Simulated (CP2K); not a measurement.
Crystal: NbC (Niobocarbide).

```
Nb C
1.0
     3.16013    0.00000    0.00000
     1.58007    2.73675    0.00000
     1.58007    0.91225    2.58024
Nb C
1 1
Direct
  0.00000 0.00000 0.00000
  0.50000 0.50000 0.50000
```

Base run:

| Item | Value |
| --- | --- |
| Program | CP2K 2026.2 |
| Functional | PBE |
| Potentials or basis | GTH_POTENTIALS Nb GTH-PBE-q13, C GTH-PBE-q4; TZVP-MOLOPT-SR-GTH, TZVP-MOLOPT-GTH basis |
| Density cutoff | 6123 eV |
| k mesh | 10 × 10 × 10 |
| Occupations | fermi-dirac, width 0.05 eV |
| Spin | no spin polarisation |

Its results: band gap on the k mesh none (metal or under the smearing width); pressure 3.5 GPa.

Problem. The run is repeated on the same cell with these changes: potentials or basis from GTH_POTENTIALS Nb GTH-PBE-q13, C GTH-PBE-q4; TZVP-MOLOPT-SR-GTH, TZVP-MOLOPT-GTH basis to GTH_POTENTIALS Nb GTH-PBE-q13, C GTH-PBE-q4; DZVP-MOLOPT-SR-GTH basis; basis sets from Nb TZVP-MOLOPT-SR-GTH-q13, C TZVP-MOLOPT-GTH-q4 to Nb DZVP-MOLOPT-SR-GTH-q13, C DZVP-MOLOPT-SR-GTH-q4. What comes out?

Solution. Band gap on the k mesh none (metal or under the smearing width); pressure 2.0 GPa.

Caveats: the basis of atomic orbitals isn't converged, which shifts pressures, moduli and gaps.

Run times: of two timed runs behind this (PBE band structure; inputs of 2 atoms), the shorter needed 82 s of wall time and the longer 2.6 min, on one thread of Arm Neoverse V2. Launch command: `OMP_NUM_THREADS=1 cp2k.psmp -i nbc_bands.inp -o nbc_bands.out`. The hosts were shared with other jobs, which can slow a run.
